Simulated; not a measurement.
# SrAs2Pd2 (I4/mmm): further runs

The runs below take SrAs2Pd2 through relaxation of cell and atoms, with revPBE+D3(BJ), revPBE+D4, BLYP+D3(BJ).

All numbers are computed with an electronic-structure code; they aren't measurements. Logs are shortened: lines on timing, memory, paths and dates and some standing lists are left out, and cuts for length are marked.

### 1 Starting point

It takes space group I4/mmm (No. 139, tetragonal). The conventional cell has a = 4.398 Å, b = 4.398 Å, c = 10.309 Å, α = 90.00°, β = 90.00°, γ = 90.00°. Around Pd (site symmetry -4m2) lie 4 As at 2.56 Å. Sr (site symmetry 4/mmm) has 8 As at 3.36 Å and 8 Pd at 3.39 Å as nearest neighbours. Around As (site symmetry 4mm) lie 1 As at 2.55 Å and 4 Pd at 2.56 Å.

The cell is a database's computed one.

### 2 Relaxation of cell and atoms, revPBE+D3(BJ)

File input.yaml:

```yaml
crystal:
  lattice:
    - [-2.1990276831, 2.1990276831, 5.1545536851]
    - [2.1990276831, -2.1990276831, 5.1545536851]
    - [2.1990276831, 2.1990276831, -5.1545536851]
  atoms:
    - { symbol: Pd, position: [0.25, 0.75, 0.5] }
    - { symbol: Pd, position: [0.75, 0.25, 0.5] }
    - { symbol: Sr, position: [0.0, 0.0, 0.0] }
    - { symbol: As, position: [0.37620722, 0.37620722, 0.0] }
    - { symbol: As, position: [0.62379278, 0.62379278, 0.0] }
hamiltonian:
  xc: revpbe
  pseudopotentials: { kind: paw }
  dispersion: d3bj
kpoints:
  mp_grid: { grid: [9, 9, 9] }
scf:
  occupations: { method: fermi_dirac, width: 0.05 }
output:
  forces: true
  stress: true
relax:
  f_tol: 0.01
  max_steps: 40
  cell: { stress_tol: 0.05 }
```

Potentials or basis: built-in PAW.

Launch:

```console
$ dft run input.yaml --threads 2 --pin off --max-ram 5632MiB --backend cpu --events-out ev --progress --plain --runs-dir out
```

What it wrote:

```text
Warning: RAYON_NUM_THREADS=2 ignored (pool sized by the plan → 2); use --threads N
Engine: dft, x86_64-unknown-linux-gnu
Pseudopotentials: kind: paw
Pseudopotential: Pd, paw, valence charge 18, recommended cutoff 420 eV (normal), Pd.paw
Pseudopotential: Sr, paw, valence charge 10, recommended cutoff 420 eV (normal), Sr.paw
Pseudopotential: As, paw, valence charge 15, recommended cutoff 420 eV (normal), As.paw
Functional definition: revPBE
  parameter kappa = 1.245
  parameter beta = 0.06672455060314922
  exchange = pbe_x(kappa = kappa, mu = beta*pi^2/3)
  correlation = pbe_c(beta = beta)
Crystal: 5 atoms, lattice volume = 99.704 Å³
Basis set: ecut = 420 eV, 1977 PW (Γ), exchange–correlation on 90×90×90 points (8 copies of the dense FFT grid, shifted against one another)
Bands: 46, of which v1, the nominal top of the filled ones, is band 38 counted from 1 (37 counted from 0)
Symmetry: 16 space group operations
Space group: I4/mmm (ITA 139), of the structure as read, at distance tolerance 4.6e-5 Å
k-points: 75 of 729
Non-local potential: Pd, projectors of the file, l = 0: 2, l = 1: 2, l = 2: 2, l = 3: 1
Non-local potential: Sr, projectors of the file, l = 0: 3, l = 1: 2, l = 2: 2
Non-local potential: As, projectors of the file, l = 0: 2, l = 1: 2, l = 2: 3, l = 3: 1
PAW form: soft (Blöchl's): semilocal exchange-correlation on the pseudo side does not see the compensation charge
PAW frozen core: Pd, regenerated for the run's functional, and the local potential with it (the file was generated under x = pbe(κ = 0.804, μ = 0.2195149727645171), c = pbe(β = 0.06672455060314922))
PAW frozen core: Sr, regenerated for the run's functional, and the local potential with it (the file was generated under x = pbe(κ = 0.804, μ = 0.2195149727645171), c = pbe(β = 0.06672455060314922))
PAW frozen core: As, regenerated for the run's functional, and the local potential with it (the file was generated under x = pbe(κ = 0.804, μ = 0.2195149727645171), c = pbe(β = 0.06672455060314922))
PAW one-centre angular grid: Pd, 590 points (default); XC on 64 Gauss nodes
PAW one-centre angular grid: Sr, 110 points (default); XC on 64 Gauss nodes
PAW one-centre angular grid: As, 590 points (default); XC on 64 Gauss nodes
Initial density: superposition of atomic densities (neutral atoms: chi_scale 0, normalization atom), corrected by the library's trained network
Initial wavefunctions: pseudopotential atomic-orbital guess
Functional: x = revpbe(κ = 1.245, μ = 0.2195149727645171), c = pbe(β = 0.06672455060314922)
SCF iter   1: F=—  HF=-27234.590383 eV  |F-HF|=—  |Δ(HF+E_count)|=         —  Δρ=5.31e-3  dr2=4.71e-2  ethr=1.77e-3  ⟨swp⟩=7.0  Hψ=14445  notcnv=0  defer=41
preconditioner: auto → Kerker (q_TF=auto, 2.608 Å⁻¹)  [metal: Δε(μ)=0.016 eV  Ē_g=9.895 eV  σ=0.050 eV  W_gap=0.08  n_scr=32 (ndim 8)  ℏωp=22.9 eV  f_vac=0.001  D(μ)=2.50/eV (n_scr^D=14)]
SCF iter   2: F=—  HF=-27234.590379 eV  |F-HF|=—  |Δ(HF+E_count)|=   4.29e-6  Δρ=1.90e-3  dr2=5.68e-3  ethr=6.19e-5  ⟨swp⟩=1.9  Hψ=4575  notcnv=0  defer=79
SCF iter   3: F=—  HF=-27234.589991 eV  |F-HF|=—  |Δ(HF+E_count)|=   3.87e-4  Δρ=7.37e-4  dr2=1.05e-3  ethr=7.48e-6  ⟨swp⟩=1.9  Hψ=3676  notcnv=0  defer=79
SCF iter   4: F=—  HF=-27234.589891 eV  |F-HF|=—  |Δ(HF+E_count)|=   9.98e-5  Δρ=1.58e-4  dr2=3.44e-5  ethr=1.38e-6  ⟨swp⟩=2.0  Hψ=4350  notcnv=0  defer=79
SCF iter   5: F=—  HF=-27234.589966 eV  |F-HF|=—  |Δ(HF+E_count)|=   7.48e-5  Δρ=5.73e-5  dr2=7.50e-6  ethr=4.52e-8  ⟨swp⟩=2.0  Hψ=5540  notcnv=0  defer=79
SCF iter   6: F=—  HF=-27234.589964 eV  |F-HF|=—  |Δ(HF+E_count)|=   2.51e-6  Δρ=3.03e-5  dr2=2.47e-6  ethr=9.87e-9  ⟨swp⟩=2.0  Hψ=5482  notcnv=0  defer=79
SCF iter   7: F=—  HF=-27234.589963 eV  |F-HF|=—  |Δ(HF+E_count)|=   4.51e-7  Δρ=7.51e-6  dr2=1.20e-7  ethr=3.26e-9  ⟨swp⟩=2.0  Hψ=4717  notcnv=0  defer=79
SCF iter   8: F=-27234.589963 eV  HF=-27234.589963 eV  |F-HF|=1.55e-9  |Δ(HF+E_count)|=   3.02e-8  Δρ=2.36e-6  dr2=4.49e-9  ethr=1.32e-10  ⟨swp⟩=5.0  Hψ=11805  notcnv=0
SCF 1 converged in 8 iterations: F = -27234.589963 eV  dr2 = 4.49e-9
relax step   1: F+E_penalty+E_count = -27234.58996326 eV  Δ(F+E_penalty+E_count) = +0.000e0 eV  max|allowed force component| = 9.005e-2 eV/Å  Δτ_max = 0.0000 Å  P = -3.724 GPa  Ω = 99.704 Å³  (8 SCF iters, dr2 threshold 1.00e-7 eV, accepted)
Crystal: 5 atoms, lattice volume = 94.560 Å³
Basis set: ecut = 420 eV, 1841 PW (Γ), exchange–correlation on 90×90×90 points (8 copies of the dense FFT grid, shifted against one another)
Initial density: handed on by an earlier stage of this run
Initial wavefunctions: those handed on with the density
iter 1 solved again at ethr=2.80e-4 eV; its pass at ethr=3.10e-3 eV (dr2=2.13e-1 eV) is discarded
SCF iter   1: F=—  HF=-27234.687264 eV  |F-HF|=—  |Δ(HF+E_count)|=         —  Δρ=9.46e-3  dr2=2.14e-1  ethr=2.80e-4  ⟨swp⟩=1.7  Hψ=15483  notcnv=0
[... 24 lines left out ...]
preconditioner: auto → Kerker (q_TF=auto, 2.628 Å⁻¹)  [metal: Δε(μ)=0.004 eV  Ē_g=10.102 eV  σ=0.050 eV  W_gap=0.02  n_scr=32 (ndim 8)  ℏωp=23.5 eV  f_vac=0.000  D(μ)=2.42/eV (n_scr^D=14)]
SCF iter   2: F=—  HF=-27234.648432 eV  |F-HF|=—  |Δ(HF+E_count)|=   1.24e-7  Δρ=1.14e-4  dr2=8.58e-6  ethr=2.26e-8  ⟨swp⟩=1.0  Hψ=3450  notcnv=0
SCF iter   3: F=—  HF=-27234.648432 eV  |F-HF|=—  |Δ(HF+E_count)|=   6.96e-7  Δρ=1.76e-5  dr2=4.62e-7  ethr=1.13e-8  ⟨swp⟩=2.0  Hψ=3802  notcnv=0
iter 4 did not close the SCF: its close was put off for the readings that it lacked (scf_convergence_deferred on its scf_iter line)
SCF iter   4: F=-27234.648431 eV  HF=-27234.648432 eV  |F-HF|=1.03e-7  |Δ(HF+E_count)|=   8.31e-8  Δρ=6.03e-6  dr2=8.31e-8  ethr=6.08e-10  ⟨swp⟩=2.0  Hψ=5689  notcnv=0
iter 5 did not close the SCF: its close was put off for the readings that it lacked (scf_convergence_deferred on its scf_iter line)
SCF iter   5: F=-27234.648432 eV  HF=-27234.648432 eV  |F-HF|=6.51e-9  |Δ(HF+E_count)|=   3.39e-8  Δρ=2.70e-6  dr2=1.30e-8  ethr=1.09e-10  ⟨swp⟩=2.0  Hψ=5684  notcnv=0
SCF iter   6: F=-27234.648432 eV  HF=-27234.648432 eV  |F-HF|=6.80e-10  |Δ(HF+E_count)|=   1.01e-9  Δρ=1.25e-6  dr2=2.18e-9  ethr=1.71e-11  ⟨swp⟩=1.8  Hψ=9720  notcnv=0
SCF 4 converged in 6 iterations: F = -27234.648432 eV  dr2 = 2.18e-9
relax step   4: F+E_penalty+E_count = -27234.64843155 eV  Δ(F+E_penalty+E_count) = -1.325e-4 eV  max|allowed force component| = 4.150e-4 eV/Å  Δτ_max = 0.0031 Å  P = +0.002 GPa  Ω = 95.240 Å³  energy of the carried Pulay correction = +9.925e-4 eV  (6 SCF iters, dr2 threshold 9.19e-8 eV, accepted)
Basis set: ecut = 420 eV, 1865 PW (Γ), exchange–correlation on 80×80×80 points (8 copies of the dense FFT grid, shifted against one another)
Initial wavefunctions: pseudopotential atomic-orbital guess (no wavefunctions were taken with the density)
iter 1 solved again at ethr=3.10e-6 eV; its pass at ethr=3.10e-3 eV (dr2=2.36e-3 eV) is discarded
SCF iter   1: F=—  HF=-27234.647345 eV  |F-HF|=—  |Δ(HF+E_count)|=         —  Δρ=8.54e-5  dr2=1.28e-6  ethr=3.10e-6  ⟨swp⟩=3.1  Hψ=22848  notcnv=0
eigensolver tolerance schedule: the retry pair's looser diagonalisation over-reported the residual by 1843.09 of it (diagonalisation noise at an unbounded share of the residual, at the tolerance the schedule requests for it); recorded, not acted on — ethr = c·dr2/N_el stays at c = 1.0e-1
preconditioner: auto → Kerker (q_TF=auto, 2.628 Å⁻¹)  [metal: Δε(μ)=0.004 eV  Ē_g=10.103 eV  σ=0.050 eV  W_gap=0.02  n_scr=32 (ndim 8)  ℏωp=23.5 eV  f_vac=0.000  D(μ)=2.42/eV (n_scr^D=14)]
SCF iter   2: F=—  HF=-27234.647345 eV  |F-HF|=—  |Δ(HF+E_count)|=   4.78e-8  Δρ=4.37e-5  dr2=4.06e-7  ethr=1.68e-9  ⟨swp⟩=3.0  Hψ=7613  notcnv=0
SCF iter   3: F=—  HF=-27234.647345 eV  |F-HF|=—  |Δ(HF+E_count)|=   3.11e-7  Δρ=1.19e-5  dr2=4.28e-8  ethr=5.34e-10  ⟨swp⟩=2.0  Hψ=4518  notcnv=0
SCF iter   4: F=—  HF=-27234.647345 eV  |F-HF|=—  |Δ(HF+E_count)|=   1.99e-8  Δρ=1.76e-6  dr2=2.72e-9  ethr=5.63e-11  ⟨swp⟩=2.0  Hψ=5692  notcnv=0
SCF iter   5: F=—  HF=-27234.647345 eV  |F-HF|=—  |Δ(HF+E_count)|=  8.59e-10  Δρ=7.94e-7  dr2=9.32e-10  ethr=3.58e-12  ⟨swp⟩=2.2  Hψ=5759  notcnv=0
SCF iter   6: F=—  HF=-27234.647345 eV  |F-HF|=—  |Δ(HF+E_count)|=  1.67e-10  Δρ=1.95e-7  dr2=1.23e-10  ethr=1.23e-12  ⟨swp⟩=2.0  Hψ=4548  notcnv=0
SCF iter   7: F=-27234.647345 eV  HF=-27234.647345 eV  |F-HF|=7.28e-12  |Δ(HF+E_count)|=  1.82e-11  Δρ=5.16e-8  dr2=4.42e-12  ethr=1.00e-12  ⟨swp⟩=5.0  Hψ=11503  notcnv=0
SCF 5 converged in 7 iterations: F = -27234.647345 eV  dr2 = 4.42e-12
relax step   5: F+E_penalty+E_count = -27234.64734517 eV  Δ(F+E_penalty+E_count) = +1.086e-3 eV  max|allowed force component| = 5.890e-4 eV/Å  Δτ_max = 0.0000 Å  P = +0.009 GPa  Ω = 95.240 Å³  stress off target by 3.42e-2 GPa  SCF on the basis re-selected at this cell (its energy is not comparable with the rows above)  (7 SCF iters)
basis re-selected at this cell: Δ(F+E_penalty+E_count) = +1.086e-3 eV, ΔP = +0.007 GPa vs the last step (what re-selecting the basis moved, of the pressure what is left beyond the Pulay correction that the steps carried, after the strain that the cell walked since its last selection, with what the two solves' SCF thresholds leave and, on support functions, any second-order correction that the steps lacked; it is no measure of the basis error at this ecutwfc). The dense FFT grid was sized anew with the basis: this SCF ran on 40×40×40 points, the steps before it on 45×45×45, so part of this shift can come from that change (see relax.cell in the input reference). This SCF's stress stands 3.42e-2 GPa from its target on what of the cell is left free (relax.cell.stress_tol is 5.00e-2 GPa) and its largest allowed force component is 5.89e-4 eV/Å (relax.f_tol is 1.00e-2 eV/Å): within both
SCF converged after 7 iterations
Free energy (F): -27234.647345 eV
Harris-Foulkes:  -27234.647345 eV  (|F-HF|=7.28e-12)
Internal energy: -27234.628369 eV  (E = F + TS)
E sigma→0 (E₀):  -27234.637857 eV
Entropy (-TS):   -0.018977 eV (-3.795 meV/atom)
Fermi energy:    14.574728 eV
--- Per-component energies (eV) ---
  E_band       = -864.298093
  E_kinetic    = 1488.212503
  E_local      = -8909.614269  (includes V_loc(G=0)·N_el)
  E_nonlocal   = -706.359629
  E_hartree    = 4124.935340
  E_xc         = -673.629969
  E_vxc        = -749.070716  (∫ρ·V_xc dr)
  E_paw        = -13892.268701  (= ΣΔE_a)
  E_vpaw       = -237.337162  (= ΣTr[D̂ρ^β])
  E_aug_tail   = 0.000450  (compensation charges beyond the density's cutoff)
  E_ewald      = -8660.631389
  E_disp       = -4.731765  (pairwise vdW)
  E_core_change = -0.540939  (= ΣΔE_core)
  E_smearing   = -0.018977  (= −TS)
  E_closure    = -0.000000  (closes the sum)
  Σ components = -27234.647345   (vs F -27234.647345, Δ=0.00e0)
--- Forces (eV/Å), atoms counted from 1 ---
  atom   1  Pd     0.00000000     0.00000000     0.00000000
  atom   2  Pd     0.00000000    -0.00000000     0.00000000
  atom   3  Sr    -0.00000000     0.00000000    -0.00000000
  atom   4  As     0.00000000     0.00000000     0.00058896
  atom   5  As     0.00000000    -0.00000000    -0.00058896
  max |Σ_I F_I| component: 2.21e-17 eV/Å
--- Stress (GPa, compression-positive) ---
       -0.002893       0.000000      -0.000000
        0.000000      -0.002893      -0.000000
       -0.000000       0.000000       0.034205
  P = ⅓ Tr σ = 0.0095 GPa (0.095 kbar)
--- Relaxed structure (4 steps of the walk, 4 accepted, 1 SCFs on fresh bases) ---
  F+E_penalty+E_count = -27234.64734517 eV   max|allowed force component| = 5.890e-4 eV/Å   (the final SCF, on the basis selected at the relaxed cell)
  cell:  # Å, volume = 95.2399 Å³
    - [-2.15916309454147, 2.15916309454147, 5.107260634725485]
    - [2.15916309454147, -2.15916309454147, 5.107260634725485]
    - [2.15916309454147, 2.15916309454147, -5.107260634725485]
  atoms:
    - { symbol: Pd, position: [0.25000000000000006, 0.7499999999999999, 0.49999999999999994] }
    - { symbol: Pd, position: [0.7499999999999999, 0.25000000000000006, 0.49999999999999994] }
    - { symbol: Sr, position: [1.1778967757129947e-19, 1.1778967757129957e-19, 1.1549741431996193e-34] }
    - { symbol: As, position: [0.3790712740442251, 0.3790712740442251, 2.524791298143116e-34] }
    - { symbol: As, position: [0.6209287259557749, 0.6209287259557749, 2.5130657426047266e-34] }
```

Wall time 25 s (2 threads of AMD EPYC 7R13 (Zen 3), shared host); peak memory 0.65 GiB.

What came out:

| Property | Result |
| --- | --- |
| Free energy | -27234.6473 eV |
| Relaxed volume | 19.05 Å³/atom |
| Relaxed cell | a = 5.950 Å, b = 5.950 Å, c = 5.950 Å, α = 137.45°, β = 137.45°, γ = 61.75° |
| Space group after relaxing (to 0.05 Å) | I4/mmm (No. 139) |
| Energy gained by relaxing | 11.5 meV/atom |
| Ionic steps | 5 |
| Pressure after relaxing | 0.0 GPa |

Step by step:
```tsv
step	energy change (eV)	largest force (eV/Å)	volume (Å³)
1	0.0000	0.0901	99.70
2	-0.0554	0.1661	94.56
3	-0.0583	0.0384	95.29
4	-0.0585	0.0004	95.24
5	-0.0574	0.0006	95.24
```

Final structure:
```
Pd Sr As
1.0
    -2.15916    2.15916    5.10726
     2.15916   -2.15916    5.10726
     2.15916    2.15916   -5.10726
Pd Sr As
2 1 2
Direct
  0.25000 0.75000 0.50000
  0.75000 0.25000 0.50000
  0.00000 0.00000 0.00000
  0.37907 0.37907 0.00000
  0.62093 0.62093 0.00000
```

Caveat: the plane-wave basis is chosen anew once the cell has moved, so the energies of steps on either side of that aren't comparable; the PAW data sets come from PBE, with cores solved anew for the run's functional, which leaves a small shift of forces and pressure.

### 3 Relaxation of cell and atoms, revPBE+D4

input.yaml: that of step 2 with these lines changed.

```diff
@@ -14,3 +14,3 @@
   pseudopotentials: { kind: paw }
-  dispersion: d3bj
+  dispersion: d4
 kpoints:
```

Potentials or basis: built-in PAW.

Launch:

```console
$ dft run input.yaml --threads 2 --pin off --max-ram 5632MiB --backend cpu --events-out ev --progress --plain --runs-dir out
```

It took 24 s on 2 threads of AMD EPYC 7R13 (Zen 3), shared host; peak memory 0.65 GiB.

It converged, with:

- Free energy: -27233.1411 eV
- Relaxed volume: 19.64 Å³/atom
- Relaxed cell: a = 5.998 Å, b = 5.998 Å, c = 5.998 Å, α = 137.27°, β = 137.27°, γ = 62.02°
- Space group after relaxing (to 0.05 Å): I4/mmm (No. 139)
- Energy gained by relaxing: 1.3 meV/atom
- Ionic steps: 5
- Pressure after relaxing: 0.0 GPa

The path:
| step | energy change (eV) | largest force (eV/Å) | volume (Å³) |
| --- | --- | --- | --- |
| 1 | 0.0000 | 0.0714 | 99.70 |
| 2 | -0.0066 | 0.0690 | 98.04 |
| 3 | -0.0070 | 0.0201 | 98.17 |
| 4 | -0.0070 | 0.0004 | 98.18 |
| 5 | -0.0067 | 0.0003 | 98.18 |

Final structure:
```
CELL_PARAMETERS angstrom
-2.18509 2.18509 5.14064
2.18509 -2.18509 5.14064
2.18509 2.18509 -5.14064
ATOMIC_POSITIONS crystal
Pd 0.25000 0.75000 0.50000
Pd 0.75000 0.25000 0.50000
Sr 0.00000 0.00000 0.00000
As 0.37764 0.37764 0.00000
As 0.62236 0.62236 0.00000
```

Caveat: the plane-wave basis is chosen anew once the cell has moved, so the energies of steps on either side of that aren't comparable; the PAW data sets come from PBE, with cores solved anew for the run's functional, which leaves a small shift of forces and pressure.

### 4 Relaxation of cell and atoms, BLYP+D3(BJ)

input.yaml: that of step 3 with these lines changed.

```diff
@@ -12,5 +12,5 @@
 hamiltonian:
-  xc: revpbe
+  xc: blyp
   pseudopotentials: { kind: paw }
-  dispersion: d4
+  dispersion: d3bj
 kpoints:
@@ -22,2 +22,6 @@
   stress: true
+  write_density: true
+  write_potential: true
+  elf: true
+  volumetric_format: npy
 relax:
```

Launch:

```console
$ dft run input.yaml --threads 2 --pin off --max-ram 5632MiB --backend cpu --events-out ev --progress --plain --runs-dir out
```

Wall time 28 s (2 threads of AMD EPYC 7R13 (Zen 3), shared host); peak memory 0.66 GiB.

Results (log left out):

```yaml
Free_energy: -27274.3595 eV
Relaxed_volume: 19.57 Å³/atom
Relaxed_cell: a = 5.980 Å, b = 5.980 Å, c = 5.980 Å, α = 137.12°, β = 137.12°, γ = 62.25°
Space_group_after_relaxing_to_0.05_Å: I4/mmm (No. 139)
Energy_gained_by_relaxing: 2.5 meV/atom
Ionic_steps: 5
Pressure_after_relaxing: 0.0 GPa
Band_gap_on_the_k_mesh: none (metal or under the smearing width)
```

The path:
| step | energy change (eV) | largest force (eV/Å) | volume (Å³) |
| --- | --- | --- | --- |
| 1 | 0.0000 | 0.1903 | 99.70 |
| 2 | -0.0122 | 0.1043 | 97.75 |
| 3 | -0.0131 | 0.0152 | 97.78 |
| 4 | -0.0131 | 0.0006 | 97.84 |
| 5 | -0.0127 | 0.0005 | 97.84 |

Final structure:
```xyz
5
Lattice="-2.1859 2.1859 5.1195 2.1859 -2.1859 5.1195 2.1859 2.1859 -5.1195" Properties=species:S:1:pos:R:3 pbc="T T T"
Pd    2.1859    0.0000    2.5597
Pd    0.0000    2.1859    2.5597
Sr    0.0000    0.0000    0.0000
As    0.0000    0.0000    3.8751
As    0.0000    0.0000    6.3639
```

Levels at points of the mesh, in eV from the Fermi level:
| k point | band 36 | band 37 | band 38 | band 39 | band 40 | band 41 |
| --- | --- | --- | --- | --- | --- | --- |
| (0.00, 0.00, 0.00) | -1.34 | -1.30 | 0.47 | 0.47 | 0.90 | 2.07 |

Caveat: the plane-wave basis is chosen anew once the cell has moved, so the energies of steps on either side of that aren't comparable; pairwise dispersion overbinds metals, which lowers pressure and volume; the PAW data sets come from PBE, with cores solved anew for the run's functional, which leaves a small shift of forces and pressure.

### 5 Overview

| level | pressure (GPa) | relaxed volume (Å³/atom) |
| --- | --- | --- |
| revPBE+D3(BJ) | 0.0 | 19.05 |
| revPBE+D4 | 0.0 | 19.64 |
| BLYP+D3(BJ) | 0.0 | 19.57 |

Alike in all rows: task relaxation of cell and atoms; potentials or basis built-in PAW; no spin polarisation; cell relaxed; k mesh 9 × 9 × 9; cutoff (eV) 420; smearing fermi-dirac 0.05 eV.

Caveats: the plane-wave basis is chosen anew once the cell has moved, so the energies of steps on either side of that aren't comparable; the PAW data sets come from PBE, with cores solved anew for the run's functional, which leaves a small shift of forces and pressure; pairwise dispersion overbinds metals, which lowers pressure and volume (some runs).

Total energies depend on the potentials used, so only differences within one code and one set of settings carry meaning.
